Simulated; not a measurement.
# SnSb (Stistaite) (R-3m): further runs

Runs on SnSb (Stistaite). Level: B3LYP. Tasks: single point, equation of state.

All numbers are computed with an electronic-structure code; they aren't measurements. Logs are shortened: lines on timing, memory, paths and dates and some standing lists are left out, and cuts for length are marked.

**1. Starting point**

The structure is trigonal, space group R-3m (No. 166). The conventional cell has a = 4.307 Å, b = 4.307 Å, c = 10.721 Å, α = 90.00°, β = 90.00°, γ = 120.00°. Around Sb (site symmetry -3m) lie 6 Sn at 3.06 Å. Sn (site symmetry -3m) is surrounded by 6 Sb at 3.06 Å.

**2. Single point, B3LYP, 26.98 Å³/atom (volume scaled by 0.94)**

File input.yaml:

```yaml
crystal:
  lattice:
    - [2.1094551087, 1.2178944749, 3.500793304]
    - [-2.1094551087, 1.2178944749, 3.500793304]
    - [0.0, -2.4357889497, 3.500793304]
  atoms:
    - { symbol: Sb, position: [0.5, 0.5, 0.5] }
    - { symbol: Sn, position: [0.0, 0.0, 0.0] }
hamiltonian:
  xc: b3lyp
  pseudopotentials: { kind: paw }
kpoints:
  mp_grid: { grid: [4, 4, 4] }
scf:
  occupations: { method: fermi_dirac, width: 0.05 }
output:
  forces: true
  stress: true
  eigenvalues: true
```

Potentials or basis: built-in PAW.

Launch:

```bash
> dft run input.yaml --threads 2 --pin off --max-ram 5632MiB --backend cpu --events-out ev --progress --plain --runs-dir out
```

Log:

```text
Warning: output.stress: scf.convergence.dr2_threshold = 1e-7 eV (the SCF's general default) is looser than the 2e-10 eV advised for a printed stress (1e-10 eV for each atom of the cell: 2). What an SCF threshold leaves in a stress goes as its square root, and in the free energy as the threshold itself, and one threshold admits the most on a small cell: of the crystals measured, under no hybrid functional and no lock of the moments, on runs that ended without the residual-converged pass, on stresses that held no estimate of that error, the worst erred by over 100 MPa in a component at 1e-7 eV an atom and by under 5 at 1e-10. Set scf.convergence.dr2_threshold to 2e-10 eV or tighter. The threshold is an SCF's pass mark: one that does not reach it within its budget of iterations ends unconverged, or closes short of it on a stop that the run arms, and scf.convergence.dr2_threshold's page says what that costs each kind of run
Warning: output.stress: scf.exx.energy_threshold = 1e-6 eV is looser than the 2e-8 eV advised for a stress under a hybrid functional (1e-8 eV for each atom of the cell: 2). Every SCF of the exchange loop can meet its threshold on dr2 while the loop round them stops early: no threshold on dr2 bounds what that leaves in the stress. Set scf.exx.energy_threshold to 2e-8 eV or tighter. The threshold is the loop's pass mark: a loop that does not reach it within its budget of cycles ends unconverged, and scf.exx.energy_threshold's page has the law
Warning: RAYON_NUM_THREADS=2 ignored (pool sized by the plan → 2); use --threads N
Engine: dft, x86_64-unknown-linux-gnu
Pseudopotentials: kind: paw
Pseudopotential: Sb, paw, valence charge 15, recommended cutoff 420 eV (normal), Sb.paw
Pseudopotential: Sn, paw, valence charge 14, recommended cutoff 420 eV (normal), Sn.paw
Functional definition: B3LYP
  parameter a0 = 0.2
  parameter ax = 0.72
  parameter ac = 0.81
  exchange = (1 - a0 - ax)*slater_x + ax*b88_x + a0*exact_x
  correlation = (1 - ac)*vwn_rpa_c + ac*lyp_c
Crystal: 2 atoms, lattice volume = 53.963 Å³
Basis set: ecut = 420 eV, 1055 PW (Γ), exchange–correlation on 60×60×60 points (8 copies of the dense FFT grid, shifted against one another)
Bands: 19, of which v1, the nominal top of the filled ones, is band 15 counted from 1 (14 counted from 0)
Symmetry: 12 space group operations
Space group: R-3m (ITA 166), of the structure as read, at distance tolerance 3.8e-5 Å
k-points: 13 of 64
Non-local potential: Sb, projectors of the file, l = 0: 2, l = 1: 2, l = 2: 2, l = 3: 2
Non-local potential: Sn, projectors of the file, l = 0: 2, l = 1: 2, l = 2: 2, l = 3: 2
PAW form: soft (Blöchl's): semilocal exchange-correlation on the pseudo side does not see the compensation charge
PAW frozen core: Sb, regenerated for the run's functional, and the local potential with it (the file was generated under x = pbe(κ = 0.804, μ = 0.2195149727645171), c = pbe(β = 0.06672455060314922))
PAW frozen core: Sn, regenerated for the run's functional, and the local potential with it (the file was generated under x = pbe(κ = 0.804, μ = 0.2195149727645171), c = pbe(β = 0.06672455060314922))
PAW one-centre angular grid: Sb, 590 points (default); XC on 64 Gauss nodes
PAW one-centre angular grid: Sn, 590 points (default); XC on 64 Gauss nodes
Initial density: superposition of atomic densities (neutral atoms: chi_scale 0, normalization atom), corrected by the library's trained network
Initial wavefunctions: pseudopotential atomic-orbital guess
Functional: x = 0.1 slater + 0.9 b88, c = 0.19 vwn_rpa + 0.81 lyp, warm-up for x = 0.08 slater + 0.72 b88 + 0.2 exact, c = 0.19 vwn_rpa + 0.81 lyp
SCF iter   1: F=—  HF=-12531.205911 eV  |F-HF|=—  |Δ(HF+E_count)|=         —  Δρ=6.43e-3  dr2=3.00e-2  ethr=1.77e-3  ⟨swp⟩=9.2  Hψ=1069  notcnv=0
preconditioner: auto → Kerker (q_TF=auto, 2.460 Å⁻¹)  [metal: Δε(μ)=0.065 eV  Ē_g=18.052 eV  σ=0.050 eV  W_gap=0.30  n_scr=14 (ndim 8)  ℏωp=22.0 eV  f_vac=0.000  D(μ)=0.79/eV (n_scr^D=0)]
SCF iter   2: F=—  HF=-12531.201032 eV  |F-HF|=—  |Δ(HF+E_count)|=   4.88e-3  Δρ=4.02e-3  dr2=1.34e-2  ethr=1.03e-4  ⟨swp⟩=3.6  Hψ=527  notcnv=0  defer=12
iter 3 solved again at ethr=2.46e-6 eV; its pass at ethr=4.62e-5 eV (dr2=7.14e-4 eV) is discarded
SCF iter   3: F=—  HF=-12531.197546 eV  |F-HF|=—  |Δ(HF+E_count)|=   3.49e-3  Δρ=9.07e-4  dr2=6.87e-4  ethr=2.46e-6  ⟨swp⟩=3.2  Hψ=1023  notcnv=0  defer=2
SCF iter   4: F=—  HF=-12531.197525 eV  |F-HF|=—  |Δ(HF+E_count)|=   2.03e-5  Δρ=3.65e-4  dr2=1.24e-4  ethr=2.37e-6  ⟨swp⟩=2.5  Hψ=453  notcnv=0  defer=1
SCF iter   5: F=—  HF=-12531.197575 eV  |F-HF|=—  |Δ(HF+E_count)|=   4.96e-5  Δρ=8.25e-5  dr2=3.60e-6  ethr=4.27e-7  ⟨swp⟩=4.2  Hψ=540  notcnv=0  defer=1
SCF iter   6: F=—  HF=-12531.197579 eV  |F-HF|=—  |Δ(HF+E_count)|=   4.27e-6  Δρ=4.01e-5  dr2=6.04e-7  ethr=1.24e-8  ⟨swp⟩=4.0  Hψ=686  notcnv=0
SCF iter   7: F=—  HF=-12531.197579 eV  |F-HF|=—  |Δ(HF+E_count)|=   1.77e-7  Δρ=9.29e-6  dr2=7.11e-8  ethr=2.08e-9  ⟨swp⟩=3.5  Hψ=571  notcnv=0
SCF iter   8: F=—  HF=-12531.197579 eV  |F-HF|=—  |Δ(HF+E_count)|=   1.93e-9  Δρ=3.61e-6  dr2=5.18e-9  ethr=2.45e-10  ⟨swp⟩=3.2  Hψ=516  notcnv=0
SCF iter   9: F=-12531.197579 eV  HF=-12531.197579 eV  |F-HF|=9.46e-11  |Δ(HF+E_count)|=   2.48e-9  Δρ=6.80e-7  dr2=2.63e-10  ethr=1.78e-11  ⟨swp⟩=4.1  Hψ=669  notcnv=0  defer=1
SCF 1 converged in 9 iterations: F = -12531.197579 eV  dr2 = 2.63e-10
Initial density: handed on by an earlier stage of this run
Initial wavefunctions: those handed on with the density
Functional: x = 0.08 slater + 0.72 b88 + 0.2 exact, c = 0.19 vwn_rpa + 0.81 lyp
Frozen-core exchange: fock
iter 1 solved again at ethr=1.40e-5 eV; its pass at ethr=1.00e-1 eV (dr2=4.07e-3 eV) is discarded
SCF iter   1: F=—  HF=-12537.419180 eV  |F-HF|=—  |Δ(HF+E_count)|=         —  Δρ=4.29e-3  dr2=7.02e-3  ethr=1.40e-5  ⟨swp⟩=5.2  Hψ=1503  notcnv=0
preconditioner: auto → none  [insulator: Δε(μ)=0.209 eV  Ē_g=10.798 eV  σ=0.050 eV  W_gap=0.77  n_scr=14 (ndim 8)  ℏωp=15.2 eV  f_vac=0.003  D(μ)=0.31/eV (n_scr^D=0)]
SCF iter   2: F=—  HF=-12537.417781 eV  |F-HF|=—  |Δ(HF+E_count)|=   1.40e-3  Δρ=1.68e-3  dr2=2.82e-3  ethr=1.40e-5  ⟨swp⟩=2.0  Hψ=435  notcnv=0
SCF iter   3: F=—  HF=-12537.417640 eV  |F-HF|=—  |Δ(HF+E_count)|=   1.42e-4  Δρ=2.46e-4  dr2=2.09e-3  ethr=2.51e-6  ⟨swp⟩=3.0  Hψ=482  notcnv=0
SCF iter   4: F=—  HF=-12537.423838 eV  |F-HF|=—  |Δ(HF+E_count)|=   6.20e-3  Δρ=5.27e-4  dr2=1.51e-4  ethr=5.73e-8  ⟨swp⟩=5.0  Hψ=935  notcnv=0
SCF iter   5: F=—  HF=-12537.423814 eV  |F-HF|=—  |Δ(HF+E_count)|=   2.41e-5  Δρ=3.78e-5  dr2=5.93e-5  ethr=5.73e-8  ⟨swp⟩=3.8  Hψ=577  notcnv=0
SCF iter   6: F=-12537.424222 eV  HF=-12537.424223 eV  |F-HF|=9.39e-7  |Δ(HF+E_count)|=   4.09e-4  Δρ=6.74e-5  dr2=2.79e-6  ethr=2.74e-9  ⟨swp⟩=4.8  Hψ=867  notcnv=0  defer=1
SCF 2 stopped early in 6 iterations: F = -12537.424222 eV  dr2 = 2.79e-6
hybrid outer 1: dexx = +7.649e-3 eV, tail = 2.74e-5 eV
Frozen-core exchange: fock
SCF iter   1: F=—  HF=-12537.423999 eV  |F-HF|=—  |Δ(HF+E_count)|=         —  Δρ=2.06e-5  dr2=4.67e-6  ethr=4.73e-7  ⟨swp⟩=4.3  Hψ=554  notcnv=0
preconditioner: auto → none  [insulator: Δε(μ)=0.515 eV  Ē_g=10.805 eV  σ=0.050 eV  W_gap=0.99  n_scr=14 (ndim 8)  ℏωp=15.2 eV  f_vac=0.003  D(μ)=0.02/eV (n_scr^D=0)]
SCF iter   2: F=—  HF=-12537.423999 eV  |F-HF|=—  |Δ(HF+E_count)|=   3.57e-7  Δρ=9.26e-6  dr2=4.39e-6  ethr=1.01e-9  ⟨swp⟩=4.4  Hψ=726  notcnv=0
SCF iter   3: F=—  HF=-12537.424119 eV  |F-HF|=—  |Δ(HF+E_count)|=   1.20e-4  Δρ=1.18e-5  dr2=7.91e-8  ethr=9.33e-11  ⟨swp⟩=4.8  Hψ=911  notcnv=0
SCF iter   4: F=—  HF=-12537.424119 eV  |F-HF|=—  |Δ(HF+E_count)|=   1.79e-8  Δρ=3.60e-6  dr2=1.98e-8  ethr=9.33e-11  ⟨swp⟩=3.0  Hψ=488  notcnv=0
SCF iter   5: F=—  HF=-12537.424119 eV  |F-HF|=—  |Δ(HF+E_count)|=  1.44e-10  Δρ=5.54e-7  dr2=1.65e-8  ethr=1.25e-11  ⟨swp⟩=3.3  Hψ=550  notcnv=0
SCF iter   6: F=-12537.424119 eV  HF=-12537.424119 eV  |F-HF|=2.13e-9  |Δ(HF+E_count)|=   1.60e-7  Δρ=1.81e-6  dr2=3.32e-9  ethr=1.00e-12  ⟨swp⟩=5.0  Hψ=837  notcnv=0
SCF 3 converged in 6 iterations: F = -12537.424119 eV  dr2 = 3.32e-9
  Residual-converged pass: ⟨swp⟩=1.9  Hψ=280  notcnv=0  max |occ|·‖R‖ = 2.4e-6 eV (tolerance 2.4e-6 eV)  dr2=3.32e-9  dr2_onsite=9.72e-11  max |Δocc| = 2.3e-14
hybrid outer 2: dexx = +2.683e-7 eV, tail = 9.25e-9 eV, Δε = 4.41e-3 eV (about 1.53e-4 eV left of the loop's levels)
hybrid SCF converged: 2 outer / 12 inner (+9 warm-up), last move |dexx| = 2.68e-7 eV, tail = 9.25e-9 eV
Stability not checked: this state was not tested for a lower state beside it, because the functional holds exact exchange (a hybrid, or Hartree-Fock), whose exchange loop this test does not read (fock_operator; see scf.lower_state_search)
Free energy (F): -12537.424119 eV
Frozen-core exchange: fock
Harris-Foulkes:  -12537.424119 eV  (|F-HF|=2.13e-9)
Internal energy: -12537.423816 eV  (E = F + TS)
E sigma→0 (E₀):  -12537.423968 eV
Entropy (-TS):   -0.000303 eV (-0.152 meV/atom)
Fermi energy:    10.991272 eV
--- Per-component energies (eV) ---
  E_band       = -275.088430
  E_kinetic    = 397.608848
  E_local      = -2362.036834  (includes V_loc(G=0)·N_el)
  E_nonlocal   = 327.575716
  E_hartree    = 1229.632569
  E_xc         = -424.995893
  E_vxc        = -156.743013  (∫ρ·V_xc dr)
  E_exx        = -71.105496  (= α·E_x^exact, valence–valence)
  E_paw        = -8768.089848  (= ΣΔE_a)
  E_vpaw       = -798.546708  (= ΣTr[D̂ρ^β])
  E_aug_tail   = -0.000002  (compensation charges beyond the density's cutoff)
  E_ewald      = -2866.135949
  E_core_change = 0.123072  (= ΣΔE_core)
  E_smearing   = -0.000303  (= −TS)
  E_closure    = -0.000000  (closes the sum)
  Σ components = -12537.424119   (vs F -12537.424119, Δ=0.00e0)
--- Forces (eV/Å), atoms counted from 1 ---
  atom   1  Sb    -0.00000000    -0.00000000     0.00000000
  atom   2  Sn     0.00000000     0.00000000     0.00000000
  max |Σ_I F_I| component: 5.36e-29 eV/Å
--- Stress (GPa, compression-positive) ---
        7.609560      -0.000000      -0.000000
       -0.000000       7.609560      -0.000000
        0.000000      -0.000000       7.491527
  P = ⅓ Tr σ = 7.5702 GPa (75.702 kbar)
--- Band table (eV; the first three rows and the last of 13) ---
  k-point 0: bands = ["-19.8600", "-19.8600", "-19.8363", "-19.8363", "-19.8311", "-12.5672", "-12.5672", "-12.5469", "-12.5469", "-12.5466", "-2.4821", "8.9791", "9.7288", "9.9495", "9.9495", "16.7540", "16.7540", "16.8263", "17.4385"]
  k-point 1: bands = ["-19.8582", "-19.8575", "-19.8352", "-19.8343", "-19.8288", "-12.5775", "-12.5766", "-12.5470", "-12.5421", "-12.5419", "-1.6721", "4.9007", "9.9976", "10.1509", "12.5656", "14.2830", "14.2992", "15.0428", "18.2225"]
  k-point 2: bands = ["-19.8565", "-19.8553", "-19.8338", "-19.8320", "-19.8263", "-12.5886", "-12.5871", "-12.5469", "-12.5368", "-12.5367", "0.1603", "1.6518", "10.6402", "10.7183", "12.3644", "12.4574", "13.2118", "13.5743", "22.1351"]
  k-point 12: bands = ["-19.8568", "-19.8568", "-19.8313", "-19.8313", "-19.8284", "-12.5876", "-12.5876", "-12.5459", "-12.5379", "-12.5379", "0.0882", "1.5708", "11.2343", "11.2343", "12.5323", "12.5323", "13.3778", "13.7582", "22.0839"]
```

Wall time 16 s (2 threads of Intel Xeon at 2.60GHz (Ice Lake), shared host); peak memory 0.87 GiB.

Results:

```
Free energy            : -12537.4241 eV
Pressure               : 7.6 GPa
Band gap on the k mesh : none (metal or under the smearing width)
```

Caveat: the k mesh is coarse (spacing up to 0.46 Å⁻¹), so the values aren't converged, least of all with exact exchange; the PAW data sets come from PBE, with cores solved anew for the run's functional, which leaves a small shift of forces and pressure; the thresholds are loose for stress.

**3. Single point, B3LYP, 27.56 Å³/atom (volume scaled by 0.96)**

Changes to input.yaml since step 2:

```diff
@@ -2,5 +2,5 @@
   lattice:
-    - [2.1094551087, 1.2178944749, 3.500793304]
-    - [-2.1094551087, 1.2178944749, 3.500793304]
-    - [0.0, -2.4357889497, 3.500793304]
+    - [2.1243109158, 1.2264714791, 3.5254475903]
+    - [-2.1243109158, 1.2264714791, 3.5254475903]
+    - [0.0, -2.4529429581, 3.5254475903]
   atoms:
```

Potentials or basis: built-in PAW.

Launch:

```bash
> dft run input.yaml --threads 2 --pin off --max-ram 5632MiB --backend cpu --events-out ev --progress --plain --runs-dir out
```

It took 16 s on 2 threads of Intel Xeon at 2.60GHz (Ice Lake), shared host; peak memory 0.88 GiB.

Results (log left out):

- Free energy: -12537.4721 eV
- Pressure: 5.9 GPa
- Band gap on the k mesh: none (metal or under the smearing width)

Caveat: the k mesh is coarse (spacing up to 0.45 Å⁻¹), so the values aren't converged, least of all with exact exchange; the PAW data sets come from PBE, with cores solved anew for the run's functional, which leaves a small shift of forces and pressure; the thresholds are loose for stress.

**4. Single point, B3LYP, 28.13 Å³/atom (volume scaled by 0.98)**

Changes to input.yaml since step 3:

```diff
@@ -2,5 +2,5 @@
   lattice:
-    - [2.1243109158, 1.2264714791, 3.5254475903]
-    - [-2.1243109158, 1.2264714791, 3.5254475903]
-    - [0.0, -2.4529429581, 3.5254475903]
+    - [2.1389617989, 1.2349301704, 3.5497617903]
+    - [-2.1389617989, 1.2349301704, 3.5497617903]
+    - [0.0, -2.4698603407, 3.5497617903]
   atoms:
@@ -19 +19,5 @@
   eigenvalues: true
+  write_density: true
+  write_potential: true
+  elf: true
+  volumetric_format: npy
```

Launch:

```bash
> dft run input.yaml --threads 2 --pin off --max-ram 5632MiB --backend cpu --events-out ev --progress --plain --runs-dir out
```

It took 17 s on 2 threads of Intel Xeon at 2.60GHz (Ice Lake), shared host; peak memory 0.92 GiB.

Results (log left out):

- Free energy: -12537.5085 eV
- Pressure: 4.3 GPa
- Band gap on the k mesh: none (metal or under the smearing width)

Caveat: the k mesh is coarse (spacing up to 0.45 Å⁻¹), so the values aren't converged, least of all with exact exchange; the PAW data sets come from PBE, with cores solved anew for the run's functional, which leaves a small shift of forces and pressure; the thresholds are loose for stress.

**5. Single point, B3LYP, 28.70 Å³/atom**

Changes to input.yaml since step 4:

```diff
@@ -2,5 +2,5 @@
   lattice:
-    - [2.1389617989, 1.2349301704, 3.5497617903]
-    - [-2.1389617989, 1.2349301704, 3.5497617903]
-    - [0.0, -2.4698603407, 3.5497617903]
+    - [2.1534146819, 1.2432745463, 3.5737473948]
+    - [-2.1534146819, 1.2432745463, 3.5737473948]
+    - [0.0, -2.4865490925, 3.5737473948]
   atoms:
```

Launch:

```bash
> dft run input.yaml --threads 2 --pin off --max-ram 5632MiB --backend cpu --events-out ev --progress --plain --runs-dir out
```

It took 17 s on 2 threads of Intel Xeon at 2.60GHz (Ice Lake), shared host; peak memory 0.93 GiB.

The run converged. Its results:

```yaml
Free_energy: -12537.5346 eV
Pressure: 3.0 GPa
Band_gap_on_the_k_mesh: none (metal or under the smearing width)
```

Caveat: the k mesh is coarse (spacing up to 0.45 Å⁻¹), so the values aren't converged, least of all with exact exchange; the PAW data sets come from PBE, with cores solved anew for the run's functional, which leaves a small shift of forces and pressure; the thresholds are loose for stress.

**6. Single point, B3LYP, 29.28 Å³/atom (volume scaled by 1.02)**

File input.yaml:

```yaml
crystal:
  lattice:
    - [2.1676761219, 1.2515083925, 3.5974152858]
    - [-2.1676761219, 1.2515083925, 3.5974152858]
    - [0.0, -2.5030167849, 3.5974152858]
  atoms:
    - { symbol: Sb, position: [0.5, 0.5, 0.5] }
    - { symbol: Sn, position: [0.0, 0.0, 0.0] }
hamiltonian:
  xc: b3lyp
  pseudopotentials: { kind: paw }
kpoints:
  mp_grid: { grid: [4, 4, 4] }
scf:
  occupations: { method: fermi_dirac, width: 0.05 }
output:
  forces: true
  stress: true
  eigenvalues: true
```

Potentials or basis: built-in PAW.

Launch:

```bash
> dft run input.yaml --threads 2 --pin off --max-ram 5632MiB --backend cpu --events-out ev --progress --plain --runs-dir out
```

Run time: 17 s. Hardware: 2 threads of Intel Xeon at 2.60GHz (Ice Lake), shared host; peak memory 0.96 GiB.

Results (log left out):

| Item | Value |
| --- | --- |
| Free energy | -12537.5515 eV |
| Pressure | 1.8 GPa |
| Band gap on the k mesh | none (metal or under the smearing width) |

Caveat: the k mesh is coarse (spacing up to 0.44 Å⁻¹), so the values aren't converged, least of all with exact exchange; the PAW data sets come from PBE, with cores solved anew for the run's functional, which leaves a small shift of forces and pressure; the thresholds are loose for stress.

**7. Single point, B3LYP, 29.85 Å³/atom (volume scaled by 1.04)**

Changes to input.yaml since step 6:

```diff
@@ -2,5 +2,5 @@
   lattice:
-    - [2.1676761219, 1.2515083925, 3.5974152858]
-    - [-2.1676761219, 1.2515083925, 3.5974152858]
-    - [0.0, -2.5030167849, 3.5974152858]
+    - [2.1817523353, 1.2596352981, 3.6207757799]
+    - [-2.1817523353, 1.2596352981, 3.6207757799]
+    - [0.0, -2.5192705961, 3.6207757799]
   atoms:
```

Launch:

```bash
> dft run input.yaml --threads 2 --pin off --max-ram 5632MiB --backend cpu --events-out ev --progress --plain --runs-dir out
```

Run time: 17 s. Hardware: 2 threads of Intel Xeon at 2.60GHz (Ice Lake), shared host; peak memory 0.97 GiB.

The run converged. Its results:

* Free energy: -12537.5601 eV
* Pressure: 0.7 GPa
* Band gap on the k mesh: none (metal or under the smearing width)

Caveat: the k mesh is coarse (spacing up to 0.44 Å⁻¹), so the values aren't converged, least of all with exact exchange; the PAW data sets come from PBE, with cores solved anew for the run's functional, which leaves a small shift of forces and pressure; the thresholds are loose for stress.

**8. Single point, B3LYP, 30.43 Å³/atom (volume scaled by 1.06)**

Changes to input.yaml since step 7:

```diff
@@ -2,5 +2,5 @@
   lattice:
-    - [2.1817523353, 1.2596352981, 3.6207757799]
-    - [-2.1817523353, 1.2596352981, 3.6207757799]
-    - [0.0, -2.5192705961, 3.6207757799]
+    - [2.1956492217, 1.2676586692, 3.6438386678]
+    - [-2.1956492217, 1.2676586692, 3.6438386678]
+    - [0.0, -2.5353173383, 3.6438386678]
   atoms:
@@ -19 +19,5 @@
   eigenvalues: true
+  write_density: true
+  write_potential: true
+  elf: true
+  volumetric_format: npy
```

Launch:

```bash
> dft run input.yaml --threads 2 --pin off --max-ram 5632MiB --backend cpu --events-out ev --progress --plain --runs-dir out
```

Wall time 17 s (2 threads of Intel Xeon at 2.60GHz (Ice Lake), shared host); peak memory 0.97 GiB.

Results (log left out):

| Item | Value |
| --- | --- |
| Free energy | -12537.5614 eV |
| Pressure | -0.3 GPa |
| Band gap on the k mesh | none (metal or under the smearing width) |

Caveat: the k mesh is coarse (spacing up to 0.44 Å⁻¹), so the values aren't converged, least of all with exact exchange; the PAW data sets come from PBE, with cores solved anew for the run's functional, which leaves a small shift of forces and pressure; the thresholds are loose for stress.

**9. Equation of state, B3LYP**

Potentials or basis: built-in PAW.

No new run: the results of the series are fitted here.

Results:

```yaml
Equilibrium_volume: 30.24 Å³/atom
Bulk_modulus_at_fixed_shape_and_positions: 50 GPa
Pressure_derivative_of_the_bulk_modulus: 5.0
```

Energy against volume, from the lowest point:
| volume (Å³/atom) | energy (meV/atom) |
| --- | --- |
| 26.982 | 68.63 |
| 27.556 | 44.63 |
| 28.130 | 26.43 |
| 28.704 | 13.40 |
| 29.278 | 4.97 |
| 29.852 | 0.64 |
| 30.426 | 0.00 |

Caveat: the k mesh is coarse (spacing up to 0.45 Å⁻¹), so the values aren't converged, least of all with exact exchange; the potentials were made for another functional, which shifts forces and pressure; the cell was scaled at fixed shape and fractional positions, which overstates the stiffness of a crystal with free parameters, most of all of layers and chains.
